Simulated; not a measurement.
Below is a relaxed structure of AlAs. It was relaxed at this level from a Materials Project cell.

All numbers below come from DFT PBE, scalar-relativistic, plane waves, PAW. Cutoff 420 eV, Γ-centred mesh, Gaussian smearing, no spin polarisation.

```cif
data_structure
_symmetry_space_group_name_H-M 'P 1'
_symmetry_Int_Tables_number 1
_cell_length_a 3.7910
_cell_length_b 3.7910
_cell_length_c 5.9650
_cell_angle_alpha 90.000
_cell_angle_beta 90.000
_cell_angle_gamma 120.000
_cell_volume 74.24
loop_
_atom_site_label
_atom_site_type_symbol
_atom_site_fract_x
_atom_site_fract_y
_atom_site_fract_z
_atom_site_occupancy
Al1 Al 0.00000 0.00000 0.50000 1
Al2 Al 0.00000 0.00000 0.00000 1
As1 As 0.66667 0.33333 0.75000 1
As2 As 0.33333 0.66667 0.25000 1
```

Energies over the elements count from the elements' standard structures at the same level, with no fitted energy shifts.

Question: What space group does it have?

Answer: P6_3/mmc (No. 194), the nickel arsenide type. Conventional cell: a = 3.791 Å, c = 5.965 Å. Around Al lie 6 As at 2.65 Å and 2 Al at 2.98 Å; around As lie 6 Al at 2.65 Å.

Question: How far does it lie from the elements in energy?

Answer: −0.24 eV/atom.

Question: Is it a metal?

Answer: Yes, bands cross the Fermi level on the 12×12×8 mesh.

The last run used a 12×12×8 mesh (in the run's order of axes) for its 4-atom cell and Gaussian smearing of 0.10 eV. The reference form of As is held partly by dispersion forces, which this level lacks. A structure relaxed within its symmetry needn't be a true minimum. Another cell of AlAs relaxed alike, in F-43m (a cell as deposited in COD), lies 245 meV/atom lower, so this cell isn't the stable form at this level.

Wall time of the runs, where recorded: PBE single point (4 atoms), 2.3 s; PBE cell relaxation (2 runs, 2 to 4 atoms), 8.2 to 41 s each. They ran on one thread of Arm Neoverse V1. Launch command: `dft run input.yaml --threads 1 --pin off --max-ram 2560MiB --backend cpu --events-out ev --progress --plain --runs-dir out`. The times give a sense of scale, and aren't a controlled comparison. The hosts were shared, so the times are rough. The program was a development build.
